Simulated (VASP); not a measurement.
Input of a VASP 6.6.1 run:

The input INCAR:

```
SYSTEM = Te2Pd
PREC     = Accurate       ! precision mode
ENCUT    = 600            ! plane-wave cutoff, eV
EDIFF    = 1E-7           ! SCF threshold, eV
ISMEAR   = 0              ! smearing method
SIGMA    = 0.02           ! smearing width, eV
LREAL    = .False.        ! projectors in reciprocal space
LASPH    = .True.         ! aspherical terms in the spheres
NELM     = 60             ! most SCF steps
ALGO     = Normal         ! electronic algorithm
ISIF     = 3              ! what is computed and relaxed
LWAVE    = .False.        ! write WAVECAR
LCHARG   = .False.        ! write CHGCAR
GGA      = PS             ! functional
IVDW     = 12             ! dispersion correction
IBRION   = 2              ! ionic algorithm
NSW      = 80             ! ionic steps
EDIFFG   = -0.004         ! ionic threshold
```

Contents of KPOINTS:

```
regular mesh
0
Gamma
  9 9 6
  0 0 0
```

File POSCAR:

```
Te2Pd
1.0
    4.0365000000      0.0000000000      0.0000000000
   -2.0182500000      3.4957115400      0.0000000000
    0.0000000000      0.0000000000      5.1262000000
Te Pd
2 1
Direct
    0.3333333300      0.6666666700      0.2500000000
    0.6666666700      0.3333333300      0.7500000000
    0.0000000000      0.0000000000      0.0000000000
```

Potentials or basis: VASP PAW PBE potentials, release 64 (Te, Pd).

Run with:

```sh
$ cat potpaw_PBE.64/Te/POTCAR potpaw_PBE.64/Pd/POTCAR > POTCAR
$ mpirun -np 1 vasp_std > vasp.out
```

Question: Predict the relaxed cell.

Answer: a = 4.008 Å, b = 4.008 Å, c = 4.906 Å, α = 90.00°, β = 90.00°, γ = 120.00°.

Question: What does it give for the space group after relaxing (to 0.05 Å)?

Answer: P-3m1 (No. 164).

Forces in eV/Å, atoms in the order of the input:
```
Te   0.000  0.000  0.003
Te   0.000  0.000 -0.003
Pd   0.000  0.000  0.000
```

Caveat: the PAW data sets were made with another functional, which shifts forces and pressure a little. Spin-orbit coupling is left out, which matters for the levels of Te.

The PBEsol+D3(BJ) cell relaxation behind this (3 atoms in its input) needed 4 min (wall time) on one MPI rank of Intel Xeon 6975P-C (Granite Rapids). The host was shared with other jobs, which can slow a run.
